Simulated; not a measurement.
Step by step: LiHg, relaxation of cell and atoms

These are results of an electronic-structure code, DFT, r2SCAN, all-electron LAPW, scalar-relativistic, not measurements.

Command: `dft run input.yaml --threads 1 --pin off --max-ram 2048MiB --backend cpu --events-out ev --progress --plain --runs-dir out` The run took 34 s on 1 thread of Arm Neoverse N1, with other jobs on the host.

```yaml
crystal:
  lattice:
    - [3.287, 0.0, 0.0]
    - [0.0, 3.287, 0.0]
    - [0.0, 0.0, 3.287]
  atoms:
    - { symbol: Li, position: [0.0, 0.0, 0.0] }
    - { symbol: Hg, position: [0.5, 0.5, 0.5] }
kpoints:
  mp_grid: { grid: [10, 10, 10] }
scf:
  occupations: { method: fermi_dirac, width: 0.05 }
hamiltonian:
  xc: r2scan
  pseudopotentials: { kind: all_electron, lapw: { basis_error: 0.001 } }
output:
  forces: true
  stress: true
relax:
  f_tol: 0.005
  max_steps: 80
  cell: {}
```

Spin–orbit coupling is left out, though it moves levels of the heavy atoms by tenths of an eV or more.

The geometry is COD entry 9008816, unchecked; take it as a test cell.

Each frame lists the cell vectors (Å), then Cartesian positions (Å); symmetry keeps all forces zero. Free energies count from the first step, -534098.5995 eV.

The walk took 3 evaluations in all; steps that aren't listed are left out.

Step 1: E = 0.0 meV, P = 0.07 GPa

```
cell 3.2870 0.0000 0.0000 0.0000 3.2870 0.0000 0.0000 0.0000 3.2870
Li    0.0000    0.0000    0.0000
Hg    1.6435    1.6435    1.6435
```

(1) How does the relaxation end?

Answers

(1) It converges, with a = 3.290 Å, b = 3.290 Å, c = 3.290 Å, α = 90.00°, β = 90.00°, γ = 90.00° (conventional cell, space group Pm-3m). The last solve (on a basis chosen afresh for the final cell, so its energy is not quite comparable) gives E = 0.0 meV, P = -0.02 GPa:
```
cell 3.2896 0.0000 0.0000 0.0000 3.2896 0.0000 0.0000 0.0000 3.2896
Li    0.0000    0.0000    0.0000
Hg    1.6448    1.6448    1.6448
```
